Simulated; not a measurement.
**Bands of PbI2**

```
Pb I
1.0
     4.55700    0.00000    0.00000
    -2.27850    3.94648    0.00000
     0.00000    0.00000   13.95800
Pb I
2 4
Direct
  0.33333 0.66667 0.00000
  0.66667 0.33333 0.50000
  0.33333 0.66667 0.36700
  0.66667 0.33333 0.86700
  0.00000 0.00000 0.63300
  0.00000 0.00000 0.13300
```

Atom numbers follow the list: Pb1, Pb2, I3, I4, I5, I6.

The cell is COD entry 9009140, as deposited and not checked against the literature; nothing was relaxed.

Spin–orbit coupling is left out, though it moves levels of the heavy atoms by tenths of an eV or more.

Method: DFT, PBE, all-electron LAPW, scalar-relativistic.

Numerical set-up: a Γ-centred 6×6×2 k mesh, Fermi–Dirac smearing of 0.02 eV, basis error target 0.5 meV/atom, no spin polarisation.

Points in fractions of the reciprocal vectors of this cell: Γ (0, 0, 0), M (0.5, 0, 0), K (0.333, 0.333, 0), A (0, 0, 0.5), L (0.5, 0, 0.5), H (0.333, 0.333, 0.5). The path joins them by straight lines in the order Γ–M–K–Γ–A–L–H–A–L; legs that retrace an earlier one aren't tabulated. Energies are in eV from the top of the valence band.

List the levels at M between -20 and 8.5 eV.

-16.21 (×2), -16.16 (×2), -16.15 (×2), -16.14 (×2), -16.13 (×2), -11.59, -11.52, -11.45, -11.37, -7.44, -7.43, -3.31, -3.13, -2.32, -2.14, -2.12, -1.90, -1.25, -1.18, -1.02, -0.91, -0.81, -0.67, 2.85, 3.27, 3.65, 3.97, 4.11, 4.21, 5.22, 5.70, 7.84, 7.87, 8.32, 8.49.

List the levels at L between -20 and 8.5 eV.

-16.21 (×2), -16.16 (×2), -16.15 (×2), -16.14 (×2), -16.13 (×2), -11.57 (×2), -11.40 (×2), -7.44 (×2), -3.26 (×2), -2.08 (×2), -2.02 (×2), -1.45 (×2), -0.98 (×2), -0.58 (×2), 2.99 (×2), 3.87 (×2), 4.15 (×2), 5.49 (×2), 7.65 (×2).

List the levels at H between -20 and 8.5 eV.

-16.18 (×4), -16.14 (×6), -11.43 (×2), -11.42 (×2), -7.51 (×2), -2.84 (×2), -2.81 (×2), -2.58 (×2), -1.20 (×2), -1.19 (×2), -0.40 (×2), 3.72 (×2), 3.78 (×2), 4.35 (×2), 6.95 (×2), 7.36 (×2), 7.40 (×2), 8.18 (×2).

What is the band gap?

2.21 eV, direct at Γ.

Cost: the run behind this (6 atoms in its input) took 76 s (wall time) on 2 threads (processor not recorded). The program was a development build.
